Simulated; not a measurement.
Calculated ²⁵Mg NMR of the central transition for MgH8I2O10

Cell: a Materials Project structure (computed, not necessarily an observed phase), atoms as given.

```cif
data_MgH8I2O10
_symmetry_space_group_name_H-M 'P2_1/c'
_symmetry_Int_Tables_number 14
_cell_length_a 8.4354
_cell_length_b 6.7016
_cell_length_c 8.5382
_cell_angle_alpha 90.000
_cell_angle_beta 100.092
_cell_angle_gamma 90.000
loop_
_atom_site_label
_atom_site_type_symbol
_atom_site_symmetry_multiplicity
_atom_site_Wyckoff_symbol
_atom_site_fract_x
_atom_site_fract_y
_atom_site_fract_z
Mg Mg 2 b 0.5000 0.5000 0.5000
H3 H 4 e 0.7716 0.2269 0.0559
H7 H 4 e 0.7636 0.1179 0.2222
H9 H 4 e 0.6513 0.9988 0.7564
H13 H 4 e 0.4897 0.1181 0.6863
I I 4 e 0.1634 0.3226 0.9681
O23 O 4 e 0.6188 0.7225 0.9791
O25 O 4 e 0.7319 0.3935 0.6054
O29 O 4 e 0.5594 0.4277 0.2861
O33 O 4 e 0.1542 0.3861 0.7587
O37 O 4 e 0.8377 0.4257 0.9438
```

One atom of each set is listed.

The numbers come from a DFT calculation (PBE, plane waves and PAW, scalar-relativistic, 420 eV cutoff, Γ-centred 3×4×3 k-points, Fermi–Dirac smearing 0.02 eV).

²⁵Mg has I = 5/2 and Q = 199.4 mb (Pyykkö 2018); at 35.2 T its Larmor frequency is ν₀ = 91.8 MHz. Only the quadrupole interaction is simulated: positions count from each site's isotropic chemical shift, and J coupling is left out, as are shift anisotropy and dipolar coupling, which fast spinning averages.

Simulated pattern of one Mg site (fast magic-angle spinning, Gaussian broadening 0.2 kHz):

offset (kHz), height and a bar:
```
   -7.948          0 
   -7.687          1 
   -7.426          8 ##
   -7.165          9 ###
   -6.904          9 ###
   -6.643          9 ###
   -6.381          9 ###
   -6.120         10 ###
   -5.859         21 ######
   -5.598         31 #########
   -5.337         34 ##########
   -5.076         37 ###########
   -4.815         41 ############
   -4.554         48 ###############
   -4.293         80 ########################
   -4.031        100 ##############################
   -3.770         76 #######################
   -3.509         69 #####################
   -3.248         67 ####################
   -2.987         68 ####################
   -2.726         72 ######################
   -2.465         84 #########################
   -2.204         99 ##############################
   -1.943         75 #######################
   -1.681         63 ###################
   -1.420         56 #################
   -1.159         52 ###############
   -0.898         48 ##############
   -0.637         45 #############
   -0.376         32 #########
   -0.115          2 #
    0.146          0
```

**Question.** Which |C_Q| and η does the pattern imply?

**Answer.** The pattern spans 7.27 kHz before broadening and its centre of gravity is at -3.13 kHz, which fixes P_Q; the places of the horns and steps fix η. That gives P_Q = 6.93 MHz, |C_Q| = 6.69 MHz and η = 0.46. The sign of C_Q can't be read from the pattern.

Hardware: 1 thread of Intel Xeon 6975P-C (Granite Rapids) (x86_64; 16 cores open to the job, memory cap 3.0 GiB, no GPU), a shared host with a load of 0.3 a core. Wall time 67 s, CPU time 68 s, peak memory 1.3 GiB.
